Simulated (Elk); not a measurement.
# TlBr (Fm-3m) in Elk: tuning mixer

Aim: find the choice of mixer that runs TlBr fastest, at PBE. This setting moves, with any that are tied to it; all else stays.

Program: Elk 11.2.3 (patched build). These are calculated values, not measurements. Logs are shortened: lines on timing, memory, paths and dates and some standing lists are left out, and cuts for length are marked.

## 1. The structure

Symmetry: Fm-3m, No. 225, cubic system. Conventional cell: a = 6.684 Å, b = 6.684 Å, c = 6.684 Å, α = 90.00°, β = 90.00°, γ = 90.00°. Around Tl (site symmetry m-3m) lie 6 Br at 3.34 Å. Br (site symmetry m-3m) has 6 Tl at 3.34 Å as nearest neighbours.

The cell comes from a database or a generator and needn't be the stable form of this composition.

## 2. With mixer Broyden

Input file elk.in:

```
tasks
  0

xctype
  20

rgkmax
  8.0

gmaxvr
  14.0

lmaxapw
  9

lmaxo
  8

nrmtscf
  1.5

nempty
  8

epspot
  1e-06

epsengy
  1e-05

maxscl
  80

stype
  3

swidth
  0.001837466

mixtype
  3

tforce
  .true.

sppath
  './'

avec
  0.00000000000 6.31554363008 6.31554363008
  6.31554363008 0.00000000000 6.31554363008
  6.31554363008 6.31554363008 0.00000000000

atoms
  2
  'Tl.in'
  1
  0.0000000000 0.0000000000 0.0000000000   0.000 0.000 0.000
  'Br.in'
  1
  0.5000000000 0.5000000000 0.5000000000   0.000 0.000 0.000

ngridk
  7 7 7
```

Input file Tl.in:

```
 'Tl'                                       : spsymb
 'thallium'                                 : spname
  -81.0000                                  : spzn
   372567.9643                              : spmass
  0.222222E-06    2.8000    52.0168    700    : rminsp, rmt, rmaxsp, nrmt
  23                                        : nstsp
   1   0   1   2.00000  T                   : nsp, lsp, ksp, occsp, spcore
   2   0   1   2.00000  T
   2   1   1   2.00000  T
   2   1   2   4.00000  T
   3   0   1   2.00000  T
   3   1   1   2.00000  T
   3   1   2   4.00000  T
   3   2   2   4.00000  T
   3   2   3   6.00000  T
   4   0   1   2.00000  T
   4   1   1   2.00000  T
   4   1   2   4.00000  T
   4   2   2   4.00000  T
   4   2   3   6.00000  T
   4   3   3   6.00000  T
   4   3   4   8.00000  T
   5   0   1   2.00000  T
   5   1   1   2.00000  F
   5   1   2   4.00000  F
   5   2   2   4.00000  F
   5   2   3   6.00000  F
   6   0   1   2.00000  F
   6   1   1   1.00000  F
   1                                        : apword
    0.1500   0  F                           : apwe0, apwdm, apwve
   0                                        : nlx
   5                                        : nlorb
   0   2                                    : lorbl, lorbord
    0.1500   0  F                           : lorbe0, lorbdm, lorbve
    0.1500   1  F
   1   2                                    : lorbl, lorbord
    0.1500   0  F                           : lorbe0, lorbdm, lorbve
    0.1500   1  F
   2   2                                    : lorbl, lorbord
    0.1500   0  F                           : lorbe0, lorbdm, lorbve
    0.1500   1  F
   1   2                                    : lorbl, lorbord
    0.1500   0  F                           : lorbe0, lorbdm, lorbve
   -2.5798   0  T
   2   2                                    : lorbl, lorbord
    0.1500   0  F                           : lorbe0, lorbdm, lorbve
   -0.5217   0  T
```

Input file Br.in:

```
 'Br'                                       : spsymb
 'bromine'                                  : spname
  -35.0000                                  : spzn
   145656.0816                              : spmass
  0.338062E-06    2.4000    34.9262    500    : rminsp, rmt, rmaxsp, nrmt
  12                                        : nstsp
   1   0   1   2.00000  T                   : nsp, lsp, ksp, occsp, spcore
   2   0   1   2.00000  T
   2   1   1   2.00000  T
   2   1   2   4.00000  T
   3   0   1   2.00000  T
   3   1   1   2.00000  T
   3   1   2   4.00000  T
   3   2   2   4.00000  F
   3   2   3   6.00000  F
   4   0   1   2.00000  F
   4   1   1   2.00000  F
   4   1   2   3.00000  F
   1                                        : apword
    0.1500   0  F                           : apwe0, apwdm, apwve
   0                                        : nlx
   5                                        : nlorb
   0   2                                    : lorbl, lorbord
    0.1500   0  F                           : lorbe0, lorbdm, lorbve
    0.1500   1  F
   1   2                                    : lorbl, lorbord
    0.1500   0  F                           : lorbe0, lorbdm, lorbve
    0.1500   1  F
   2   2                                    : lorbl, lorbord
    0.1500   0  F                           : lorbe0, lorbdm, lorbve
    0.1500   1  F
   2   2                                    : lorbl, lorbord
    0.1500   0  F                           : lorbe0, lorbdm, lorbve
   -2.4430   0  T
   0   2                                    : lorbl, lorbord
    0.1500   0  F                           : lorbe0, lorbdm, lorbve
   -0.7453   0  T
```

Potentials or basis: APW+lo.

Started as:

```sh
> OMP_NUM_THREADS=16 elk
```

Run time: 8.1 s. Hardware: 16 threads of Arm Neoverse N1, host not shared; peak memory 0.3 GiB.

The run converged. Its results:

```
Free energy            : -623012.3961 eV
Band gap on the k mesh : 2.45 eV, direct
```

## 3. With mixer Broyden, history 3

elk.in: that of step 2 with these lines changed.

```diff
@@ -42,2 +42,5 @@
 
+mixsdb
+  3
+
 tforce
```

Tl.in is that of step 2.

Br.in is that of step 2.

Potentials or basis: APW+lo.

Started as:

```sh
> OMP_NUM_THREADS=16 elk
```

It took 7.6 s on 16 threads of Arm Neoverse N1, host not shared; peak memory 0.31 GiB.

It converged, with:

* Free energy: -623012.3961 eV
* Band gap on the k mesh: 2.45 eV, direct

## 4. With mixer Broyden, history 10

elk.in: that of step 3 with these lines changed.

```diff
@@ -43,3 +43,3 @@
 mixsdb
-  3
+  10
```

Tl.in is that of step 3.

Br.in is that of step 3.

Started as:

```sh
> OMP_NUM_THREADS=16 elk
```

Run time: 8.2 s. Hardware: 16 threads of Arm Neoverse N1, host not shared; peak memory 0.3 GiB.

The run converged. Its results:

```
Free energy            : -623012.3961 eV
Band gap on the k mesh : 2.45 eV, direct
```

## 5. With mixer adaptive linear

elk.in: that of step 4 with these lines changed.

```diff
@@ -40,6 +40,3 @@
 mixtype
-  3
-
-mixsdb
-  10
+  1
```

Tl.in is that of step 4.

Br.in is that of step 4.

Started as:

```sh
> OMP_NUM_THREADS=16 elk
```

It took 10 s on 16 threads of Arm Neoverse N1, host not shared; peak memory 0.3 GiB.

It converged, with:

```yaml
Free_energy: -623012.3961 eV
Band_gap_on_the_k_mesh: 2.45 eV, direct
```

## 6. With mixer adaptive linear, beta0 0.2

elk.in: that of step 5 with these lines changed.

```diff
@@ -42,2 +42,5 @@
 
+beta0
+  0.2
+
 tforce
```

Tl.in is that of step 5.

Br.in is that of step 5.

Potentials or basis: APW+lo.

Started as:

```sh
> OMP_NUM_THREADS=16 elk
```

Run time: 7.6 s. Hardware: 16 threads of Arm Neoverse N1, host not shared; peak memory 0.3 GiB.

It converged, with:

| Property | Result |
| --- | --- |
| Free energy | -623012.3962 eV |
| Band gap on the k mesh | 2.45 eV, direct |

## 7. With mixer linear 0.1

elk.in: that of step 6 with these lines changed.

```diff
@@ -40,6 +40,6 @@
 mixtype
-  1
+  0
 
 beta0
-  0.2
+  0.1
```

Tl.in is that of step 6.

Br.in is that of step 6.

Started as:

```sh
> OMP_NUM_THREADS=16 elk
```

It took 34 s on 16 threads of Arm Neoverse N1, host not shared; peak memory 0.3 GiB.

The run did not converge.

## 8. With mixer linear 0.3

elk.in: that of step 7 with these lines changed.

```diff
@@ -43,3 +43,3 @@
 beta0
-  0.1
+  0.3
```

Tl.in is that of step 7.

Br.in is that of step 7.

Started as:

```sh
> OMP_NUM_THREADS=16 elk
```

It took 17 s on 16 threads of Arm Neoverse N1, host not shared; peak memory 0.3 GiB.

The run converged. Its results:

```yaml
Free_energy: -623012.3964 eV
Band_gap_on_the_k_mesh: 2.45 eV, direct
```

## 9. With mixer Broyden on the density

elk.in: that of step 8 with these lines changed.

```diff
@@ -40,6 +40,6 @@
 mixtype
-  0
+  3
 
-beta0
-  0.3
+mixrho
+  .true.
```

Tl.in is that of step 8.

Br.in is that of step 8.

Potentials or basis: APW+lo.

Started as:

```sh
> OMP_NUM_THREADS=16 elk
```

INFO.OUT:

```text
┌─────────────────────────┐
│ Elk code version 11.2.3 │
└─────────────────────────┘

All units are atomic (Hartree, Bohr, etc.)

┌─────────────────────────────────────────────────┐
│ Ground-state run starting from atomic densities │
└─────────────────────────────────────────────────┘

Lattice vectors :
   0.000000000       6.315543630       6.315543630
   6.315543630       0.000000000       6.315543630
   6.315543630       6.315543630       0.000000000

Reciprocal lattice vectors :
 -0.4974381997      0.4974381997      0.4974381997
  0.4974381997     -0.4974381997      0.4974381997
  0.4974381997      0.4974381997     -0.4974381997

Unit cell volume      :    503.8047002
Brillouin zone volume :   0.4923539088

Muffin-tin inner radius fraction :   0.1000000000E-01

Nuclei treated as point charges

Species : 1 (Tl)
 parameters loaded from : Tl.in
 name : thallium
 nuclear charge    :   -81.00000000
 electronic charge :    81.00000000
 atomic mass :    372567.9643
 muffin-tin radius :    2.800000000
 number of radial points in muffin-tin :   1049
 inner part over the whole radius :   0.9849594087E-02
 number on inner part of muffin-tin    :    760
 approximate nuclear radius :   0.1043008296E-03
 number of mesh points to nuclear radius :    411
 atomic positions (lattice), magnetic fields (Cartesian) :
  1 :   0.00000000  0.00000000  0.00000000    0.00000000  0.00000000  0.00000000

Species : 2 (Br)
 parameters loaded from : Br.in
 name : bromine
 nuclear charge    :   -35.00000000
 electronic charge :    35.00000000
 atomic mass :    145656.0816
 muffin-tin radius :    2.400000000
 number of radial points in muffin-tin :    749
 inner part over the whole radius :   0.9974906002E-02
 number on inner part of muffin-tin    :    536
 approximate nuclear radius :   0.7858070945E-04
 number of mesh points to nuclear radius :    272
 atomic positions (lattice), magnetic fields (Cartesian) :
  1 :   0.50000000  0.50000000  0.50000000    0.00000000  0.00000000  0.00000000

Total number of atoms per unit cell :    2
Total muffin-tin volume :    149.8581584
 ratio of muffin-tin to unit cell volume :   0.2974528787

Spin treatment :
 spin-unpolarised

Number of Bravais lattice symmetries :   48
Number of crystal symmetries         :   48
Crystal has inversion symmetry
Real symmetric eigensolver will be used

k-point grid :      7     7     7
k-point offset :    0.000000000       0.000000000       0.000000000
k-point set is reduced with full crystal symmetry group
Total number of k-points :       20

Muffin-tin radius times maximum |G+k| :    8.000000000
 using average radius
Maximum |G+k| for APW functions       :    3.076923077
Maximum (1/2)|G+k|²                   :    4.733727811
Maximum |G| for potential and density :    14.00000000
Constant for pseudocharge density :   10
 order of it for each species :   17  17
 order of it for pair densities of each species (exact exchange by exxq0 0: 19) :   15  11
Radial integration step length :    1

G-vector grid sizes :     40    40    40
Number of G-vectors :    23409

Maximum angular momentum used for
 APW functions            :    9
 outer part of muffin-tin :    8
 inner part of muffin-tin :    2

Total nuclear charge    :   -116.0000000
Total core charge       :    80.00000000
Total valence charge    :    36.00000000
Total excess charge     :    0.000000000
Total electronic charge :    116.0000000

Effective Wigner radius, rₛ :    1.012135223

Number of empty states         :     16
Total number of valence states :     35
Total number of core states    :     80

Third-order local-orbitals added for an l without core states : T
Total number of local-orbitals :     37

Exchange-correlation functional :     20     0     0
 Perdew-Burke-Ernzerhof, Phys. Rev. Lett. 77, 3865 (1996)
 gradient requirement :    1
 generalised gradient approximation (GGA)

Smearing type :    3
 Fermi-Dirac
Smearing width :   0.1837466000E-02
Effective electronic temperature (K) :    580.2258717

Mixing type :    3
[... 53 lines left out ...]
 total energy                :     -22901.403324612

Density of states at Fermi energy :   0.5439084295E-07
 (states/Hartree/unit cell)
[... 6 lines left out ...]
Charges :
 core                        :    80.00000000
 valence                     :    36.00000000
 interstitial                :    3.095281397
 muffin-tins (core leakage)
  species : 1 (Tl)
   atom 1                    :    79.28074094     (  0.3630296799E-04)
  species : 2 (Br)
   atom 1                    :    33.62397766     (  0.2152065745E-04)
 total in muffin-tins        :    112.9047186
 total calculated charge     :    115.9999087
 total charge                :    116.0000000
 error                       :   0.9127393784E-04

RMS change in Kohn-Sham potential (target) :    11874.36349     (  0.1000000000E-05)
Absolute change in total energy (target)   :    6.078091386     (  0.1000000000E-04)

[... 15 loops left out; their totals and residuals stand in TOTENERGY.OUT and RMSDVS.OUT ...]

┌──────────────────┐
│ Loop number : 18 │
└──────────────────┘

Energies :
 Fermi                       :     0.81761963213624E-01
 sum of occupied eigenvalues :     -14051.300837688
 electron kinetic            :      26187.734735409
 core electron kinetic       :      25720.544187291
 Coulomb                     :     -48608.770098298
 Coulomb potential           :     -39618.995846336
 nuclear-nuclear             :     -1657.6768374935
 electron-nuclear            :     -54305.173424008
 Madelung                    :     -28799.272175130
 xc potential                :     -620.03972676174
 exchange                    :     -467.57272019262
 correlation                 :     -6.6751817578372
 electron entropic           :    -0.38807927628315E-11
 total energy                :     -22895.283264839

Density of states at Fermi energy :   0.5440647259E-07
 (states/Hartree/unit cell)
[... 6 lines left out ...]
Charges :
 core                        :    80.00000000
 valence                     :    36.00000000
 interstitial                :    3.124804520
 muffin-tins (core leakage)
  species : 1 (Tl)
   atom 1                    :    79.40250921     (  0.3530852004E-04)
  species : 2 (Br)
   atom 1                    :    33.47268627     (  0.2178449578E-04)
 total in muffin-tins        :    112.8751955
 total calculated charge     :    115.9999122
 total charge                :    116.0000000
 error                       :   0.8781762124E-04

RMS change in Kohn-Sham potential (target) :   0.9827363721E-06 (  0.1000000000E-05)
Absolute change in total energy (target)   :   0.1373195119E-05 (  0.1000000000E-04)

Convergence targets achieved

┌──────────────────┐
│ Loop number : 19 │
└──────────────────┘

Energies :
 Fermi                       :     0.81761966882115E-01
 sum of occupied eigenvalues :     -14051.300837361
 electron kinetic            :      26187.734735780
 core electron kinetic       :      25720.544187584
 Coulomb                     :     -48608.770098288
 Coulomb potential           :     -39618.995846393
 nuclear-nuclear             :     -1657.6768374935
 electron-nuclear            :     -54305.173423867
 Madelung                    :     -28799.272175092
 xc potential                :     -620.03972674828
 exchange                    :     -467.57272017770
 correlation                 :     -6.6751817611747
 electron entropic           :    -0.38807927611442E-11
 total energy                :     -22895.283264447

Density of states at Fermi energy :   0.5440647258E-07
 (states/Hartree/unit cell)
[... 6 lines left out ...]
Charges :
 core                        :    80.00000000
 valence                     :    36.00000000
 interstitial                :    3.124804510
 muffin-tins (core leakage)
  species : 1 (Tl)
   atom 1                    :    79.40250922     (  0.3530851939E-04)
  species : 2 (Br)
   atom 1                    :    33.47268627     (  0.2178449586E-04)
 total in muffin-tins        :    112.8751955
 total calculated charge     :    115.9999122
 total charge                :    116.0000000
 error                       :   0.8781762106E-04

┌──────────────────────────────┐
│ Self-consistent loop stopped │
└──────────────────────────────┘

Wrote STATE.OUT

Warning : forces can be off the total's slope at a low rgkmax or by a GGA

Forces :
 species :    1 (Tl)
  atom :    1
   Hellmann-Feynman          :    -0.00000000    0.00000000   -0.00000000
   IBS                       :     0.00000000   -0.00000000    0.00000000
   total force               :     0.00000000   -0.00000000    0.00000000
   total magnitude           :     0.00000000
 species :    2 (Br)
  atom :    1
   Hellmann-Feynman          :    -0.00000000    0.00000000   -0.00000000
   IBS                       :     0.00000000   -0.00000000    0.00000000
   total force               :     0.00000000    0.00000000   -0.00000000
   total magnitude           :     0.00000000
```

It took 8.8 s on 16 threads of Arm Neoverse N1, host not shared; peak memory 0.3 GiB.

Results:

```yaml
Free_energy: -623012.3961 eV
Band_gap_on_the_k_mesh: 2.45 eV, direct
```

## 10. The series at a glance

```tsv
mixer	energy less the last converged row (meV/atom)	SCF cycles	wall time (s)	peak memory (GiB)
Broyden	0.01	17	8.1	0.3
Broyden, history 3	-0.01	16	7.6	0.31
Broyden, history 10	-0.01	17	8.2	0.3
adaptive linear	0.01	22	10	0.3
adaptive linear, beta0 0.2	-0.05	16	7.6	0.3
linear 0.1	not converged	-	-	-
linear 0.3	-0.12	39	17	0.3
Broyden on the density	0.00	19	8.8	0.3
```

Fastest here: adaptive linear, beta0 0.2 (7.6 s), level within noise with Broyden, Broyden, history 3, Broyden, history 10, Broyden on the density; slowest of those that converged: linear 0.3 (17 s). These are single runs, one after another on one machine, so differences under about a fifth mean little.

Caveats: spin-orbit coupling is left out, which as a rule narrows the gap of such compounds by several tenths of an eV; an odd mesh through Γ misses points on the zone boundary, where band edges often lie.
